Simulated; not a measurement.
## Run times of several calculations on BN with oxygen replacing N

BN with oxygen replacing N, neutral cell. Cell: 36 atoms, space group P-6m2, a = 7.495 Å, b = 7.495 Å, c = 6.636 Å, α = 90.00°, β = 90.00°, γ = 120.00°.

All runs are DFT with the program on 1 thread of Intel Xeon Platinum 8488C (Sapphire Rapids) (x86_64; 2 cores open to the job, memory cap 3.0 GiB, no GPU), a shared host.

Problem. Rank the runs by wall time, shortest first.
A. single point, PBE, collinear spin, 420 eV, 3×3×3 k-points, smearing 0.01 eV
B. single point at relaxed positions, r2SCAN, collinear spin, 500 eV, 3×3×3 k-points, smearing 0.01 eV
C. relaxation of the ions, PBE, collinear spin, 420 eV, 3×3×3 k-points, smearing 0.01 eV

Solution. A (57 s, 0.85 GiB), B (2.1 min, 1.5 GiB), C (4.2 min, 0.99 GiB).
